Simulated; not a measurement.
## Density of states of CoS

```xyz
4
Lattice="3.3770 0.0000 0.0000 -1.6885 2.9246 0.0000 0.0000 0.0000 5.1500" Properties=species:S:1:pos:R:3 pbc="T T T"
Co    0.0000    0.0000    0.0000
Co    0.0000    0.0000    2.5750
S     0.0000    1.9497    1.2875
S     1.6885    0.9749    3.8625
```

The cell comes from COD entry 1011037, which wasn't checked; take it as a given geometry. It is an old determination, and later ones may differ.

Computed with DFT, PBE, all-electron LAPW, scalar-relativistic.

Numerical set-up: a Γ-centred 12×12×7 k mesh, Fermi–Dirac smearing of 0.08 eV, basis error target 1 meV/atom, spin-polarised from start moments Co1 2, Co2 2 μB (the moments died away, and the run ended non-magnetic).

Task: Which of the resolved shells contributes most within 0.3 eV of the Fermi level?

Result: Co 3d, with 75 % of all states there; S 3p follows with 18 %.

Task: Where is the centre of the filled Co 3d states between -14 eV and the top of the filled states?

Result: -2.12 eV from the Fermi level.

Task: Tabulate the density of states.

Result: States per eV and cell, averaged over 0.6 eV, from -8.2 to 5.4 eV, with energies (bin centres) from the Fermi level; empty bins are left out. The partial columns, the largest 4 alone, are projections on Löwdin-orthogonalised atomic shells (those that the program's projection atoms carry: the occupied ones and, for some elements, an empty d or f shell; other empty shells have no column), summed over atoms of an element. Weights on diffuse s and p shells depend on that basis and aren't pure angular character.
```csv
E (eV),total,Co 3d,S 3p,Co 4s,S 3s
-8.0,0.69,0.07,0.49,0.11,0.02
-7.4,2.28,0.22,1.68,0.29,0.06
-6.8,1.92,0.25,1.42,0.16,0.07
-6.2,1.51,0.24,1.10,0.09,0.05
-5.6,2.15,0.42,1.57,0.08,0.03
-5.0,4.65,1.41,3.06,0.07,0.03
-4.4,4.81,1.66,3.02,0.02,0.02
-3.8,1.54,0.70,0.79,0.00,0.01
-3.2,0.62,0.42,0.17,0.00,0.00
-2.6,1.79,1.56,0.15,0.01,0.00
-2.0,3.12,2.91,0.07,0.01,0.00
-1.4,8.52,7.94,0.30,0.06,0.03
-0.8,6.99,6.17,0.61,0.07,0.06
-0.2,3.26,2.57,0.52,0.03,0.09
0.4,3.17,2.21,0.71,0.04,0.16
1.0,3.28,1.92,1.12,0.05,0.09
1.6,2.84,1.47,1.20,0.06,0.02
2.2,0.20,0.10,0.09,0.00,0.00
3.4,0.06,0.00,0.01,0.03,0.00
4.0,0.57,0.03,0.05,0.29,0.01
4.6,1.26,0.06,0.13,0.55,0.02
5.2,1.84,0.08,0.19,0.53,0.04
```

Cost: the run behind this (4 atoms in its input) took 2.8 min of wall time on one thread (processor not recorded). The program was a development build.
